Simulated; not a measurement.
# Ba₂CaTeO₆, settings compared

Launch command:

```bash
dft run input.yaml --threads 1 --pin off --max-ram 2560MiB --backend cpu --events-out ev --progress --plain --runs-dir out
```

The input file (plane waves):

```yaml
crystal:
  lattice:
    - [0.0, 4.167784, 4.167784]
    - [4.167784, 0.0, 4.167784]
    - [4.167784, 4.167784, 0.0]
  atoms:
    - { symbol: Ba, position: [0.25, 0.25, 0.25] }
    - { symbol: Ba, position: [0.75, 0.75, 0.75] }
    - { symbol: Ca, position: [0.0, 0.0, 0.0] }
    - { symbol: Te, position: [0.5, 0.5, 0.5] }
    - { symbol: O, position: [0.731, 0.269, 0.269] }
    - { symbol: O, position: [0.269, 0.731, 0.269] }
    - { symbol: O, position: [0.269, 0.731, 0.731] }
    - { symbol: O, position: [0.731, 0.269, 0.731] }
    - { symbol: O, position: [0.269, 0.269, 0.731] }
    - { symbol: O, position: [0.731, 0.731, 0.269] }
  symmetry: { tolerance: 0.0003 }
kpoints:
  mp_grid: { grid: [4, 4, 4], shift: [0, 0, 0] }
magnetization:
  spin_polarized: false
scf:
  occupations: { method: fermi_dirac }
hamiltonian:
  pseudopotentials: { kind: paw }
  xc: pbe
basis:
  ecutwfc: 420
output:
  forces: true
  stress: true
  eigenvalues: true
  write_density: true
  write_potential: true
  elf: true
  volumetric_format: npy
```

Origin of the cell: a database entry, scaled a little.

The smearing width isn't typed, so it takes its default of 0.1 eV.

Output of this run (shortened):

```
Pseudopotentials: kind: paw
Pseudopotential: Ba, paw, valence charge 10, recommended cutoff 420 eV (normal), Ba.paw
Pseudopotential: Ca, paw, valence charge 10, recommended cutoff 420 eV (normal), Ca.paw
Pseudopotential: Te, paw, valence charge 16, recommended cutoff 420 eV (normal), Te.paw
Pseudopotential: O, paw, valence charge 6, recommended cutoff 420 eV (normal), O.paw
Functional definition: PBE
  exchange = pbe_x(kappa = kappa, mu = beta*pi^2/3)
  correlation = pbe_c(beta = beta)
Crystal: 10 atoms, lattice volume = 144.792 Å³
Basis set: ecut = 420 eV, 2741 PW (Γ), exchange–correlation on 80×80×80 points (8 copies of the dense FFT grid, shifted against one another)
Bands: 51, of which v1, the nominal top of the filled ones, is band 41 counted from 1 (40 counted from 0)
Symmetry: 48 space group operations
[… 10 lines left out …]
Initial density: superposition of atomic densities (neutral atoms: chi_scale 0, normalization atom), corrected by the library's trained network
Functional: x = pbe(κ = 0.804, μ = 0.219515), c = pbe(β = 0.066725)
SCF iter   1: F=—  HF=-24109.125560 eV  Δρ=1.18e-3  dr2=1.62e-3
SCF iter   2: F=—  HF=-24109.126590 eV  Δρ=5.11e-4  dr2=1.31e-4
SCF iter   3: F=—  HF=-24109.126980 eV  Δρ=2.48e-4  dr2=4.13e-5
SCF iter   4: F=—  HF=-24109.127050 eV  Δρ=3.33e-5  dr2=9.89e-7
SCF iter   5: F=—  HF=-24109.127050 eV  Δρ=1.35e-5  dr2=2.00e-7
SCF iter   6: F=-24109.127050 eV  HF=-24109.127050 eV  Δρ=2.52e-6  dr2=6.82e-9
SCF 1 converged in 6 iterations: F = -24109.127050 eV  dr2 = 6.82e-9
SCF converged after 6 iterations
Free energy (F): -24109.127050 eV
Harris-Foulkes:  -24109.127050 eV  (|F-HF|=1.17e-9)
Internal energy: -24109.127050 eV  (E = F + TS)
E sigma→0 (E₀):  -24109.127050 eV
Fermi energy:    11.457052 eV
--- Per-component energies (eV) ---
  E_band       = -290.791850
  E_kinetic    = 1868.084282
  E_local      = -4597.475866  (includes V_loc(G=0)·N_el)
  E_nonlocal   = 157.455563
  E_hartree    = 2072.703314
  E_xc         = -1049.725341
  E_vxc        = -1124.566086  (∫ρ·V_xc dr)
  E_paw        = -16927.446013  (= ΣΔE_a)
  E_vpaw       = -739.711620  (= ΣTr[D̂ρ^β])
  E_aug_tail   = 0.014578  (compensation charges beyond the density's cutoff)
  E_ewald      = -5632.737567
  E_smearing   = -0.000000  (= −TS)
  Σ components = -24109.127050   (vs F -24109.127050, Δ=0.00e0)
--- Forces (eV/Å), atoms counted from 1 ---
  atom   1  Ba     0.000000     0.000000    -0.000000
  atom   2  Ba     0.000000    -0.000000     0.000000
  atom   3  Ca     0.000000     0.000000     0.000000
  atom   4  Te     0.000000    -0.000000     0.000000
  atom   5  O     -0.300075    -0.000000    -0.000000
  atom   6  O      0.000000    -0.300075    -0.000000
  atom   7  O      0.300075     0.000000    -0.000000
  atom   8  O     -0.000000     0.300075     0.000000
  atom   9  O      0.000000    -0.000000    -0.300075
  atom  10  O      0.000000     0.000000     0.300075
  max |Σ_I F_I| component: 5.55e-17 eV/Å
--- Stress (GPa, compression-positive) ---
        6.922715       0.000000      -0.000000
        0.000000       6.922715       0.000000
        0.000000       0.000000       6.922715
  P = ⅓ Tr σ = 6.9227 GPa (69.227 kbar)
```

The same input was run again with these changes:

1. `scf.mixing.algorithm` default → broyden; `scf.mixing.beta` default → 0.5; `basis.xc_grid` default → 4
2. `basis.ecutrho_ratio` default → 4; `kpoints.mp_grid.grid` [4, 4, 4] → [6, 6, 6]; `scf.initial_density.chi_scale` default → 0.0
3. `scf.occupations.width` default → 0.15
4. `magnetization.spin_polarized` false → "yes please"; `scf.max_iter` default → 75; typed moments: none

```csv
run,end,SCF iterations,P (GPa),max force component (eV/Å),moment (μB),ΔE(σ→0) (meV/atom)
base,converged,6,6.92,0.300,–,0
1,converged,6,6.92,0.300,–,-0.01
2,converged,9,6.92,0.300,–,-0.04
3,converged,6,6.92,0.300,–,0.00
4,input refused,0,–,–,–,–
```

Energies are compared only where functional, datasets, charge and starting cell are the same.

Caveats of the base run: no spin-orbit coupling, though heavy elements are present.

The base run ran for 3.8 s of wall time on 1 CPU thread(s) of a shared host, from the program's own first density.
